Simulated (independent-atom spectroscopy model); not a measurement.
**Cs₂PdI₂Br₄: electron backscattering and penetration**

Material: Cs₂PdI₂Br₄, density 4.797 g/cm³ (from a cell in the Crystallography Open Database). Simulated by single-scattering Monte Carlo in a thick homogeneous target (6000 tracks per energy, so values carry statistical noise): Dirac partial-wave elastic cross sections of free atoms and continuous slowing down by the Joy-Luo formula, without straggling or secondary electrons. Tracks are followed down to 3 % of the beam energy or 100 eV, whichever is larger.

Input settings:

```yaml
task: "sem"
elements: ["Cs", "Pd", "I", "Br"]
counts: [2, 1, 2, 4]
density: 4.797   # g/cm^3
beam_energy: [7, 20, 50]   # keV
tilt: 0   # deg
```

Beam tilt 0° from the normal.

| beam (keV) | backscatter coefficient | mean exit energy / beam energy | depth holding 99 % of tracks (nm) | median deposition depth (nm) | radius holding 90 % of exits (nm) |
| --- | --- | --- | --- | --- | --- |
| 7 | 0.38 | 0.73 | 390 | 110 | 190 |
| 20 | 0.39 | 0.73 | 2000 | 580 | 1100 |
| 50 | 0.40 | 0.73 | 8900 | 2600 | 4900 |

Run: 3.0 s of CPU time on 1 thread of Intel(R) Xeon(R) Processor @ 2.60GHz (shared host), peak memory 0.87 GiB.
